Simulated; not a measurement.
# HgBr₂, one cell by several methods

```yaml
crystal:
  lattice:
    - [2.31400, -3.40100, 0.00000]
    - [2.31400, 3.40100, 0.00000]
    - [0.00000, 0.00000, 12.47600]
  atoms:
    - { symbol: Hg, position: [0.83130, 0.16870, 0.49590] }
    - { symbol: Hg, position: [0.16870, 0.83130, 0.99590] }
    - { symbol: Br, position: [0.09940, 0.90060, 0.36540] }
    - { symbol: Br, position: [0.90060, 0.09940, 0.86540] }
    - { symbol: Br, position: [0.43630, 0.56370, 0.12670] }
    - { symbol: Br, position: [0.56370, 0.43630, 0.62670] }
```

Atoms are numbered in the order listed.

The cell is COD entry 1536375, as deposited and not checked against the literature; nothing was relaxed.

No spin–orbit coupling, which matters for the heavy atoms here.

All numbers are computed: DFT, PBE, PAW with the program's default frozen-core files, scalar-relativistic; DFT, PBE, all-electron PAW with datasets made for the crystal, scalar-relativistic; DFT, PBE, all-electron LAPW, scalar-relativistic.

For PAW: a Γ-centred 5×5×2 k mesh, Fermi–Dirac smearing of 0.03 eV, cutoff 420 eV, no spin polarisation. The crystal-made all-electron datasets (AE datasets) take a cutoff of 440 eV at this cell. LAPW targets a basis error of 0.5 meV/atom. The runs share mesh, smearing and spin set-up. Plane-wave (PAW) pressures include the program's estimate of the Pulay term.

Stress and pressure are positive in compression.

Levels count from the top of the valence band.

| quantity | PAW | AE datasets | LAPW |
| --- | --- | --- | --- |
| pressure (GPa) | 2.74 | 2.74 | 2.74 |
| stress xx (GPa) | 1.71 | 1.71 | 1.71 |
| stress yy (GPa) | 3.55 | 3.54 | 3.54 |
| stress zz (GPa) | 2.97 | 2.96 | 2.96 |
| force on Br3, z (eV/Å) | -0.341 | -0.339 | -0.339 |
| force on Br5, z (eV/Å) | 0.347 | 0.346 | 0.345 |
| band gap (eV) | 2.534 | 2.538 | 2.538 |
| highest filled level at E0 (eV) | -0.189 | -0.189 | -0.189 |
| lowest empty level at E0 (eV) | 3.438 | 3.438 | 3.438 |
| highest filled level at T (eV) | -0.263 | -0.262 | -0.262 |
| lowest empty level at T (eV) | 3.232 | 3.232 | 3.232 |
| highest filled level at Σ0 (eV) | -0.028 | -0.028 | -0.028 |
| lowest empty level at Σ0 (eV) | 3.311 | 3.311 | 3.311 |

PAW's pressure differs from the LAPW value by about 0.01 GPa or less. Datasets made for the crystal and LAPW share parts of one code, so their agreement isn't an independent check.

Time and hardware: 3 timed runs behind this (inputs of 6 atoms) took 65 s to 5.3 min of wall time each, on 2 threads (processor not recorded). The program was a development build.
